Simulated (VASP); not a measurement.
Crystal: TiNi.

```
Ti Ni
1.0
     2.88370    0.00000    0.00000
     0.00000    4.10620    0.00000
    -0.64457    0.00000    4.62268
Ti Ni
2 2
Direct
  0.41130 0.75000 0.71840
  0.58870 0.25000 0.28160
  0.96130 0.25000 0.82520
  0.03870 0.75000 0.17480
```

| Item | Value |
| --- | --- |
| Program | VASP 6.6.1 |
| Task | relaxation of cell and atoms |
| Functional | r2SCAN |
| Potentials or basis | VASP PAW PBE potentials, release 64 (Ti_sv, Ni) |
| Cutoff | 600 eV |
| k mesh | 14 × 10 × 8 |
| Occupations | methfessel-paxton, width 0.1 eV |
| Spin | no spin polarisation |

At the start: pressure -2.8 GPa; volume 13.68 Å³/atom.

**Question.** Where does the relaxation end?

**Answer.** Over 39 steps the energy falls by 8.2 meV/atom and the volume is 13.55 Å³/atom (-1.0 %); space group P2_1/m (No. 11, to 0.05 Å).

The path:
```csv
step,energy change (eV),largest force (eV/Å),pressure (GPa),volume (Å³)
1,0.0000,0.1389,-2.77,54.74
2,-0.0059,0.0988,3.34,52.88
3,-0.0130,0.0943,0.60,53.65
4,-0.0182,0.0883,0.37,53.76
5,-0.0207,0.0977,0.03,53.91
6,-0.0226,0.0786,0.09,53.98
7,-0.0250,0.1003,-0.29,54.17
8,-0.0267,0.0977,0.09,54.05
9,-0.0279,0.0927,1.04,53.80
10,-0.0287,0.0783,0.96,53.85
11,-0.0300,0.0447,0.47,54.00
12,-0.0292,0.0881,-0.52,54.30
13,-0.0303,0.0589,0.07,54.11
14,-0.0307,0.0540,0.08,54.13
15,-0.0315,0.0391,-0.21,54.21
16,-0.0318,0.0281,-0.62,54.35
17,-0.0319,0.0264,-0.57,54.31
18,-0.0322,0.0200,-0.39,54.22
19,-0.0322,0.0202,0.15,54.07
20,-0.0323,0.0175,0.15,54.12
21,-0.0323,0.0179,-0.01,54.17
22,-0.0323,0.0176,-0.09,54.16
23,-0.0323,0.0171,0.01,54.14
24,-0.0324,0.0175,0.03,54.14
25,-0.0325,0.0127,0.04,54.13
26,-0.0324,0.0208,0.14,54.11
27,-0.0325,0.0144,0.15,54.12
28,-0.0325,0.0133,0.04,54.16
29,-0.0325,0.0122,-0.08,54.20
30,-0.0326,0.0114,-0.11,54.20
31,-0.0327,0.0068,-0.14,54.19
32,-0.0328,0.0137,-0.10,54.18
33,-0.0328,0.0103,0.01,54.14
34,-0.0328,0.0067,0.17,54.09
35,-0.0328,0.0077,0.24,54.10
36,-0.0328,0.0090,0.15,54.12
37,-0.0329,0.0054,0.17,54.12
38,-0.0329,0.0050,0.11,54.15
39,-0.0330,0.0062,-0.02,54.20
```

Final structure:
```cif
data_structure
_symmetry_space_group_name_H-M 'P 1'
_symmetry_Int_Tables_number 1
_cell_length_a 2.9177
_cell_length_b 3.9853
_cell_length_c 4.7750
_cell_angle_alpha 90.000
_cell_angle_beta 102.539
_cell_angle_gamma 90.000
_cell_volume 54.20
loop_
_atom_site_label
_atom_site_type_symbol
_atom_site_fract_x
_atom_site_fract_y
_atom_site_fract_z
_atom_site_occupancy
Ti1 Ti 0.38594 0.75000 0.71706 1
Ti2 Ti 0.61406 0.25000 0.28294 1
Ni1 Ni 0.93453 0.25000 0.82880 1
Ni2 Ni 0.06547 0.75000 0.17120 1
```

Caveat: the PAW data sets were made with another functional, which shifts forces and pressure a little.

Run time: the r2SCAN cell relaxation behind this (4 atoms in its input) took 2.7 h of wall time on 2 MPI ranks of Intel Xeon 6975P-C (Granite Rapids). Command: `mpirun -np 2 vasp_std > vasp.out`. The host was shared with other jobs.
